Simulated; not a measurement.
Crystal: BaFeO3.

```
Ba Fe O
1.0
     4.02000    0.00000    0.00000
     0.00000    4.02000    0.00000
     0.00000    0.00000    4.02000
Ba Fe O
1 1 3
Direct
  0.00000 0.00000 0.00000
  0.50000 0.50000 0.50000
  0.50000 0.00000 0.50000
  0.00000 0.50000 0.50000
  0.50000 0.50000 0.00000
```

Base run:

* Program: an electronic-structure code
* Functional: LDA
* Potentials or basis: all-electron LAPW, scalar-relativistic
* Cutoff: 375 eV (chosen from the basis error)
* Basis error allowed: 0.002 eV/atom
* k mesh: 7 × 7 × 7
* Occupations: fermi-dirac, width 0.05 eV
* Spin: collinear spin, ferromagnetic start
* Starting moments: [0.0, 3.0, 0.0, 0.0, 0.0] μB

Its results: pressure -17.2 GPa; net moment 3.83 μB per cell; site moments Ba +0.01; Fe +3.07; O +0.20 μB.

Q: The run is repeated on the same cell with these changes: functional from LDA to r2SCAN. What comes out?

A: Pressure -8.6 GPa; net moment 4.00 μB per cell; site moments Ba +0.01; Fe +3.54; O +0.12 μB.

Caveats: a cell with one magnetic atom can't hold antiferromagnetic order, which such compounds often take.

Wall time of the runs with 5 atoms in the input: LDA band structure, 18 s; r2SCAN band structure, 27 s. They ran on 4 threads of AMD EPYC 7R43 (Zen 3). Each time covers all that its run computed. The hosts were shared, so the times are rough. The program was a development build.
